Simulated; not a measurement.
Crystal: EuMg2Bi2.

```xyz
5
Lattice="4.7716 0.0000 0.0000 -2.3858 4.1323 0.0000 0.0000 0.0000 7.8365" Properties=species:S:1:pos:R:3 pbc="T T T"
Bi    0.0000    2.7549    5.8780
Bi    2.3858    1.3774    1.9585
Eu    0.0000    0.0000    0.0000
Mg    0.0000    2.7549    2.9183
Mg    2.3858    1.3774    4.9182
```

* Program: an electronic-structure code
* Task: relaxation of cell and atoms
* Functional: revPBE
* Potentials or basis: built-in PAW
* Cutoff: 420 eV (not typed: the program's choice for these potentials)
* k mesh: 7 × 7 × 4
* Occupations: fermi-dirac, width 0.05 eV
* Spin: collinear spin, ferromagnetic start
* Starting moments: [0.0, 0.0, 7.0, 0.0, 0.0] μB

At the start: volume 30.90 Å³/atom.

Problem. How do energy, volume and symmetry change on relaxing?

Solution. It ends after 5 steps and the volume is 32.75 Å³/atom (+6.0 %); space group P-3m1 (No. 164, to 0.05 Å); moment 6.99 μB per cell.

The path:
```csv
step,energy change (eV),largest force (eV/Å),volume (Å³)
1,0.0000,0.1738,154.52
2,-0.0590,0.1030,164.32
3,-0.0618,0.0245,164.01
4,-0.0621,0.0031,163.74
5,-0.0639,0.0032,163.74
```

Final structure:
```
CELL_PARAMETERS angstrom
4.87954 0.00000 0.00000
-2.43977 4.22580 0.00000
0.00000 0.00000 7.94082
ATOMIC_POSITIONS crystal
Bi 0.33333 0.66667 0.75197
Bi 0.66667 0.33333 0.24803
Eu 0.00000 0.00000 0.00000
Mg 0.33333 0.66667 0.37189
Mg 0.66667 0.33333 0.62811
```

Caveat: the plane-wave basis is chosen anew once the cell has moved, so the energies of steps on either side of that aren't comparable; without U or exact exchange the f levels are misplaced, which can shift volumes; the PAW data sets come from PBE, with cores solved anew for the run's functional, which leaves a small shift of forces and pressure.

Timing: the revPBE cell relaxation behind this (5 atoms in its input) took 44 s on 2 threads of Intel Xeon 6975P-C (Granite Rapids), with a peak memory of 0.73 GiB. Command: `dft run input.yaml --threads 2 --pin off --max-ram 5632MiB --backend cpu --events-out ev --progress --plain --runs-dir out`. The host was shared with other jobs. The program was a development build.
